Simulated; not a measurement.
Run this with the program through its Python package and show what comes out.

`hull_tirh.py`:
```python
from collections import Counter
import logging
import sys
import warnings

import dft
import numpy as np
from scipy.spatial import ConvexHull
from tabulate import tabulate

logging.basicConfig(stream=sys.stdout, format="%(name)s: %(message)s")
log = logging.getLogger("dft_job")
log.setLevel(logging.INFO)

PHASES = {
    "TiRh P4/mmm": (
        [(2.988, 0.0, 0.0), (0.0, 2.988, 0.0), (0.0, 0.0, 3.35)],
        [
            ("Ti", (0.5, 0.5, 0.5)),
            ("Rh", (0.0, 0.0, 0.0)),
        ],
    ),
    "TiRh3 Pm-3m": (
        [(3.822, 0.0, 0.0), (0.0, 3.822, 0.0), (0.0, 0.0, 3.822)],
        [
            ("Ti", (0.0, 0.0, 0.0)),
            ("Rh", (0.0, 0.5, 0.5)),
            ("Rh", (0.5, 0.0, 0.5)),
            ("Rh", (0.5, 0.5, 0.0)),
        ],
    ),
    "Ti": (
        [(2.95, 0.0, 0.0), (-1.475, 2.55477494, 0.0), (0.0, 0.0, 4.68)],
        [
            ("Ti", (1 / 3, 2 / 3, 0.25)),
            ("Ti", (2 / 3, 1 / 3, 0.75)),
        ],
    ),
    "Rh": (
        [(0.0, 1.89785, 1.89785), (1.89785, 0.0, 1.89785), (1.89785, 1.89785, 0.0)],
        [
            ("Rh", (0.0, 0.0, 0.0)),
        ],
    ),
}


def build(vectors, sites):
    crystal = dft.Crystal(lattice=dft.Lattice.of(vectors))
    for symbol, position in sites:
        crystal = crystal.atom(symbol, position)
    return crystal


def solve(name, crystal):
    calc = crystal.calculation()
    calc = calc.functional("PBEsol")
    calc = calc.basis(21 * dft.Ha)
    calc = calc.kpoints(spacing=0.3)
    calc = calc.occupations("fermi_dirac", width=0.05)
    calc = calc.relax(force_tolerance=0.02, max_steps=30, fix_cell=["shape"])
    return calc.run()


def counts(outcome):
    return Counter(site.symbol for site in outcome.lattice.sites)

def formation_energy(outcome, mu):
    n = counts(outcome)
    return (outcome.report["energy_sigma0_ev"] - sum(k * mu[element] for element, k in n.items())) / sum(n.values())


def main() -> None:
    warnings.simplefilter("ignore", dft.DeckWarning)

    phases = {name: build(*cell) for name, cell in PHASES.items()}

    done = {name: solve(name, crystal) for name, crystal in phases.items()}

    references = {"Ti": "Ti", "Rh": "Rh"}
    mu = {element: done[name].report["energy_sigma0_ev"] / len(done[name].lattice.sites) for element, name in references.items()}
    points = sorted((counts(o)["Rh"] / len(o.lattice.sites), formation_energy(o, mu), name) for name, o in done.items())

    xy = np.array([(x, e) for x, e, _ in points] + [(0.5, 10.0)])
    hull = sorted(tuple(xy[i]) for i in ConvexHull(xy).vertices if xy[i, 1] < 5)
    rows = [(name, x, e, e - np.interp(x, *zip(*hull))) for x, e, name in points]
    print(tabulate(rows, headers=["phase", "x(Rh)", "E_form (eV/atom)", "above hull (eV/atom)"], floatfmt=".4f", tablefmt="psql"))
    print("on the hull of these phases:", ", ".join(row[0] for row in rows if row[3] < 1e-6))


if __name__ == "__main__":
    main()
```

```console
$ python hull_tirh.py
+-------------+---------+--------------------+------------------------+
| phase       |   x(Rh) |   E_form (eV/atom) |   above hull (eV/atom) |
|-------------+---------+--------------------+------------------------|
| Ti          |  0.0000 |             0.0000 |                 0.0000 |
| TiRh P4/mmm |  0.5000 |            -0.7409 |                 0.0000 |
| TiRh3 Pm-3m |  0.7500 |            -0.6325 |                 0.0000 |
| Rh          |  1.0000 |             0.0000 |                 0.0000 |
+-------------+---------+--------------------+------------------------+
on the hull of these phases: Ti, TiRh P4/mmm, TiRh3 Pm-3m, Rh
```

For the metals among these phases the mesh is modest: differences between phases can be off by up to 40 meV an atom. Atoms and volume are relaxed with the cell's shape held, which in cells of lower than cubic symmetry can hide stresses and shift volumes. The cells come from databases of deposited and of computed structures, and not all need be stable phases. Differences under about 40 meV an atom lie within the error of mesh and functional, so such verdicts may flip; only the cells listed enter the hull. It ran for 31 s on 1 thread of Arm Neoverse V2, with other jobs on the host, peak memory 0.51 GiB.

(Lines on the test bed's own set-up are left out of the output.)
